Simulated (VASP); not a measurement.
# Cu3N (Pm-3m) in VASP: notebook, part 2 of 2

VASP 6.6.1. Earlier steps stand in the parts before.

## 3. Single point, HSE06

Input file POSCAR:

```
Cu3N
1.0
    3.8070000000      0.0000000000      0.0000000000
    0.0000000000      3.8070000000      0.0000000000
    0.0000000000      0.0000000000      3.8070000000
Cu N
3 1
Direct
    0.0000000000      0.0000000000      0.5000000000
    0.0000000000      0.5000000000      0.0000000000
    0.5000000000      0.0000000000      0.0000000000
    0.0000000000      0.0000000000      0.0000000000
```

Input file INCAR.step1:

```
PREC = Accurate ; ENCUT = 520
EDIFF = 1E-5 ; ISMEAR = 0
SIGMA = 0.01 ; LREAL = False
LASPH = True ; NELM = 100
ALGO = Normal ; ISIF = 2
LWAVE = True ; LCHARG = False
NBANDS = 27 ; NKRED = 1
GGA = PE
```

Input file INCAR.step2:

```
PREC = Accurate ; ENCUT = 520
EDIFF = 1E-6 ; ISMEAR = 0
SIGMA = 0.01 ; LREAL = False
LASPH = True ; NELM = 100
ALGO = Normal ; ISIF = 2
LWAVE = False ; LCHARG = False
GGA = PE ; LHFCALC = True
HFSCREEN = 0.2 ; PRECFOCK = Fast
NBANDS = 27 ; NKRED = 1
ISTART = 1
```

Input file KPOINTS:

```
regular mesh
0
Gamma
  5 5 5
```

Potentials or basis: VASP PAW PBE potentials, release 64 (Cu, N).

Started as:

```console
$ cat potpaw_PBE.64/Cu/POTCAR potpaw_PBE.64/N/POTCAR > POTCAR
$ cp INCAR.step1 INCAR
$ mpirun -np 1 vasp_std > vasp.out
$ cp INCAR.step2 INCAR
$ mpirun -np 1 vasp_std > vasp.out
```

Run time: 15 min. Hardware: 1 thread of Intel Xeon Platinum 8488C (Sapphire Rapids), shared host; peak memory 0.25 GiB.

The run converged, but some of its settings lie outside the range that counts as converged, so its numbers aren't taken as properties of the crystal.

Results:

```
Free energy            : -20.5226 eV
Pressure               : 1.2 GPa
Band gap on the k mesh : 2.30 eV, indirect (least direct gap 2.79 eV)
```

Caveat: the PAW data sets were made with another functional, which shifts forces and pressure a little; an odd mesh through Γ misses points on the zone boundary, where band edges often lie.

## 4. Single point, PBE

Input file INCAR:

```
PREC = Accurate
ENCUT = 450
EDIFF = 1E-6
ISMEAR = 0
SIGMA = 0.02
LREAL = F
LASPH = T
NELM = 60
ALGO = Fast
ISIF = 2
LWAVE = F
LCHARG = T
GGA = PE
LELF = T
LVHAR = T
```

Input file KPOINTS:

```
regular mesh
0
Gamma
  3 3 3
```

POSCAR is that of step 3.

Potentials or basis: VASP PAW PBE potentials, release 64 (Cu_GW, N_GW).

Started as:

```console
$ cat potpaw_PBE.64/Cu_GW/POTCAR potpaw_PBE.64/N_GW/POTCAR > POTCAR
$ mpirun -np 1 vasp_std > vasp.out
```

OUTCAR:

```text
PREC = Accurate
   ENCUT = 450
   EDIFF = 1E-6
   ISMEAR = 0
   LREAL = F
   LASPH = T
   NELM = 60
   ISIF = 2
   GGA = PE

 ion  position               nearest neighbor table
   1  0.000  0.000  0.500-   4 1.90   4 1.90   2 2.69   2 2.69   3 2.69   3 2.69   2 2.69   2 2.69
                             3 2.69   3 2.69
   2  0.000  0.500  0.000-   4 1.90   4 1.90   1 2.69   1 2.69   1 2.69   3 2.69   3 2.69   1 2.69
                             3 2.69   3 2.69
   3  0.500  0.000  0.000-   4 1.90   4 1.90   1 2.69   1 2.69   2 2.69   1 2.69   2 2.69   2 2.69
                             1 2.69   2 2.69
   4  0.000  0.000  0.000-   1 1.90   2 1.90   3 1.90   1 1.90   2 1.90   3 1.90

  LATTYP: Found a simple cubic cell.
 ALAT       =     3.8070000000

  Lattice vectors:

 A1 = (   3.8070000000,   0.0000000000,   0.0000000000)
 A2 = (   0.0000000000,   3.8070000000,   0.0000000000)
 A3 = (   0.0000000000,   0.0000000000,   3.8070000000)

Analysis of symmetry for initial positions (statically):
=====================================================================
 Subroutine PRICEL returns:
 Original cell was already a primitive cell.

[... 156 lines left out ...]

 val. band max:        2.9302295699   @ k =   0.3333   0.3333   0.3333
 cond. band min:       4.5388168501   @ k =   0.0000   0.0000   0.0000
 fundamental gap:      1.6085872802
 Fermi energy:         3.0795266416

 k-point     1 :       0.0000    0.0000    0.0000
  band No.  band energies     occupation
      1     -13.3814      2.00000
      2      -1.7513      2.00000
      3      -1.2883      2.00000
      4      -1.2883      2.00000
      5      -1.2883      2.00000
      6      -0.3661      2.00000
[... 93 lines left out ...]
     22       6.2456      0.00000
     23       9.2363      0.00000

------------------------ aborting loop because EDIFF is reached ----------------------------------------

  FORCE on cell =-STRESS in cart. coord.  units (eV):
  Direction    XX          YY          ZZ          XY          YZ          ZX
  --------------------------------------------------------------------------------------
  -------------------------------------------------------------------------------------
  Total        0.0840324      0.0840324      0.0840324     -0.0000000      0.0000000     -0.0000000
  in kB        2.4401066      2.4401066      2.4401066     -0.0000000      0.0000000     -0.0000000
  external PRESSURE =       2.4401066 kB  Pullay stress =       0.0000000 kB

 VOLUME and BASIS-vectors are now :
 -----------------------------------------------------------------------------
  energy-cutoff  :      450.00
  volume of cell :       55.18
      direct lattice vectors                 reciprocal lattice vectors
     3.807000000  0.000000000  0.000000000     0.262674022  0.000000000  0.000000000
     0.000000000  3.807000000  0.000000000     0.000000000  0.262674022  0.000000000
     0.000000000  0.000000000  3.807000000     0.000000000  0.000000000  0.262674022

 POSITION                                       TOTAL-FORCE (eV/Angst)
 -----------------------------------------------------------------------------------
      0.00000      0.00000      1.90350         0.000000      0.000000      0.000000
      0.00000      1.90350      0.00000         0.000000      0.000000      0.000000
      1.90350      0.00000      0.00000         0.000000      0.000000      0.000000
      0.00000      0.00000      0.00000         0.000000      0.000000      0.000000
 -----------------------------------------------------------------------------------
    total drift:                               -0.000000      0.000000     -0.000000

  FREE ENERGIE OF THE ION-ELECTRON SYSTEM (eV)
  ---------------------------------------------------
  free  energy   TOTEN  =       -18.5637336532 eV

  energy  without entropy=      -18.5637336532  energy(sigma->0) =      -18.56373365
```

stdout:

```text
POSCAR found type information on POSCAR CuN
 POSCAR found :  2 types and       4 ions
 scaLAPACK will be used
 LDA part: xc-table for (Slater+PW92), standard interpolation
 POSCAR, INCAR and KPOINTS ok, starting setup
 FFT: planning ... GRIDC
 FFT: planning ... GRID_SOFT
 FFT: planning ... GRID
 WAVECAR not read
 entering main loop
```

Run time: 14 s. Hardware: 1 thread of Intel Xeon 6975P-C (Granite Rapids), shared host; peak memory 0.15 GiB.

Results:

```yaml
Free_energy: -18.5637 eV
Band_gap_on_the_k_mesh: 1.61 eV, indirect (least direct gap 2.79 eV)
```

Caveat: the k mesh is coarse (spacing up to 0.55 Å⁻¹), so the values aren't converged; the cutoff is under 1.25 times the usual one of these potentials, so pressure, stress and relaxed cells hold a basis-set (Pulay) error; an odd mesh through Γ misses points on the zone boundary, where band edges often lie.

## 5. Single point, PBE

Input file INCAR:

```
ALGO = Normal
EDIFF = 1E-6
ENCUT = 450
GGA = PE
ISIF = 2
ISMEAR = 0
LASPH = T
LCHARG = F
LREAL = F
LWAVE = F
NELM = 80
PREC = Accurate
SIGMA = 0.02
```

Input file KPOINTS:

```
k-points
0
Gamma
  4 4 4
```

POSCAR is that of step 4.

Started as:

```console
$ cat potpaw_PBE.64/Cu_GW/POTCAR potpaw_PBE.64/N_GW/POTCAR > POTCAR
$ mpirun -np 1 vasp_std > vasp.out
```

It took 16 s on 1 thread of Intel Xeon Platinum 8488C (Sapphire Rapids), shared host; peak memory 0.15 GiB.

Results (log left out):

| Quantity | Value |
| --- | --- |
| Free energy | -18.4223 eV |
| Band gap on the k mesh | 0.15 eV, indirect (least direct gap 0.68 eV) |

Levels at points of the mesh, in eV from the valence-band top:
| k point | band 16 | band 17 | band 18 | band 19 | band 20 | band 21 | band 22 | band 23 |
| --- | --- | --- | --- | --- | --- | --- | --- | --- |
| (0.00, 0.00, 0.00) | -1.83 | -1.83 | -1.83 | -1.79 | 1.01 | 5.27 | 5.27 | 6.57 |
| (0.50, 0.00, 0.00) | -2.19 | -1.83 | -1.41 | -1.41 | 1.57 | 3.33 | 6.75 | 7.18 |
| (0.50, 0.50, 0.00) | -2.15 | -1.07 | -1.07 | -0.69 | 0.15 | 3.54 | 4.83 | 4.83 |
| (0.50, 0.50, 0.50) | -1.87 | 0.00 | 0.00 | 0.00 | 0.76 | 0.76 | 0.76 | 6.11 |

Caveat: the cutoff is under 1.25 times the usual one of these potentials, so pressure, stress and relaxed cells hold a basis-set (Pulay) error. Expect the measured gap to be larger: semilocal functionals such as PBE lack the derivative discontinuity.

## 6. The reference run

An earlier run on the cell as given: functional PBEsol; potentials or basis VASP PAW PBE potentials, release 64 (Cu, N); cutoff 520 eV; k mesh 7 × 7 × 7; occupations fermi-dirac, width 0.05 eV; no spin polarisation.

* Pressure: -3.6 GPa
* Band gap on the k mesh: 0.95 eV, indirect (least direct gap 1.34 eV)

## 7. The runs side by side

| level | potentials or basis | k mesh | cutoff (eV) | smearing | ladder | mesh quality | gap on the mesh (eV) |
| --- | --- | --- | --- | --- | --- | --- | --- |
| PBE | VASP PAW PBE potentials, release 64 (Cu_GW, N_GW) | 3 × 3 × 3 | 450 | gaussian 0.02 eV | - | coarse | 1.61 |
| PBE | VASP PAW PBE potentials, release 64 (Cu_GW, N_GW) | 4 × 4 × 4 | 450 | gaussian 0.02 eV | - | not flagged | 0.15 |
| PBEsol | VASP PAW PBE potentials, release 64 (Cu, N) | 7 × 7 × 7 | 520 | fermi-dirac 0.05 eV | free | not flagged | 0.95 |

Alike in all rows: task single point; no spin polarisation; cell as given.

Caveats: some runs use coarse meshes; the cutoff is under 1.25 times the usual one of these potentials, so pressure, stress and relaxed cells hold a basis-set (Pulay) error (some runs); an odd mesh through Γ misses points on the zone boundary, where band edges often lie (some runs); the PAW data sets were made with another functional, which shifts forces and pressure a little (some runs).

Total energies depend on the potentials used, so only differences within one code and one set of settings carry meaning.
